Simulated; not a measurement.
# Ni: checking an input

We look at Ni: an experimental structure (space group Fm-3m), with 1 atom per cell. Source: COD entry 2100652; it may be a high-temperature, high-pressure or metastable form.

Method: DFT, PBE, PAW, plane waves, scalar-relativistic.

```yaml
crystal:
  lattice:
    - [0.0, 1.76993333, 1.76993333]
    - [1.76993333, 0.0, 1.76993333]
    - [1.76993333, 1.76993333, 0.0]
  atoms:
    - { symbol: Ni, position: [0.0, 0.0, 0.0], spin: 2.0 }
magnetization:
  spin_polarized: true
hamiltonian:
  xc: pbe
  pseudopotentials: { kind: paw }
basis:
  ecutwfc: 420
kpoints:
  mp_grid: { grid: [15, 15, 15] }
scf:
  occupations: { method: fixed }
  lower_state_search: "off"
  max_iter: 100
output:
  forces: true
  stress: true
```

A small moment in a metal is sensitive to the mesh and the smearing. With one magnetic atom in the cell its copies can only be parallel; orders in a larger cell may lie lower. Only one magnetic start was run, with no search, so the state need not be the lowest.

Launched as:
```sh
dft run input.yaml --threads 2 --pin off --max-ram 5120MiB --backend cpu --events-out ev --progress --plain --runs-dir out
```

Machine: 2 threads of Arm Neoverse V1, with other jobs on the host.

Problem. Does the program run this input?

Solution. No, it refuses it: inconsistent input (scf.occupations.method, magnetization): a σ = 0 step fill (method: fixed, or a smearing width below the step floor) with no hard lock on the total moment puts the same N_el/2 bands in each spin channel, which gives a total moment of zero, but the starting moments sum to +2.0000 μB; make the starting moments (crystal.atoms[].spin / magnetization.per_species / magnetization.initial_magnetization) sum to zero, or set magnetization.spin_locking.lock_magnetization: hard with an even integer magnetization.initial_magnetization, or use a smearing method with a finite width, such as fermi_dirac

Problem. What has to change?

Solution. The setting at fault is “fixed occupations”: with Fermi–Dirac smearing of 0.1 eV and the automatic number of bands the same cell converges in 9 iterations, spin-polarised, site moments Ni1 0.68 μB, total 0.64 μB per cell, no gap on the k-mesh. Changes that cure it: Fermi–Dirac smearing of 0.1 eV (9 iterations).
